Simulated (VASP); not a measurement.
A run of VASP 6.6.1 is set up as follows.

The input INCAR:

```
  ALGO = Normal
  EDIFF = 1E-6
  ENCUT = 520
  GGA = PE
  ISIF = 2
  ISMEAR = 0
  LASPH = T
  LCHARG = F
  LREAL = F
  LWAVE = F
  NBANDS = 26
  NELM = 60
  PREC = Accurate
  SIGMA = 0.012
```

Contents of KPOINTS:

```
k-points
0
Gamma
  7 7 4
```

POSCAR

```
InAs
1.0
    4.3113997005      0.0000000000      0.0000000000
   -2.1556998503      3.7337816665      0.0000000000
    0.0000000000      0.0000000000      7.0887855800
In As
2 2
Direct
    0.3333333333      0.6666666667      0.0005881400
    0.6666666667      0.3333333333      0.5005881400
    0.3333333333      0.6666666667      0.3749118600
    0.6666666667      0.3333333333      0.8749118600
```

Potentials or basis: VASP PAW PBE potentials, release 64 (In_d, As).

Command:

```console
$ cat potpaw_PBE.64/In_d/POTCAR potpaw_PBE.64/As/POTCAR > POTCAR
$ mpirun -np 1 vasp_std > vasp.out
```

**Question.** Predict the largest force.

**Answer.** 0.010 eV/Å.

**Question.** What does it give for the band gap on the k mesh?

**Answer.** None (metal or under the smearing width).

**Question.** Estimate the pressure.

**Answer.** 2.0 GPa.

Forces on the atoms (eV/Å):
```
In   0.000  0.000  0.010
In   0.000  0.000  0.010
As   0.000  0.000 -0.010
As   0.000  0.000 -0.010
```

Caveat: this crystal is a semiconductor, whose small gap the functional closes, so the metal is an error of the method.

The PBE single point behind this (4 atoms in its input) took 45 s (wall time) on one MPI rank of AMD EPYC 9R14 (Zen 4). The host was shared with other jobs.
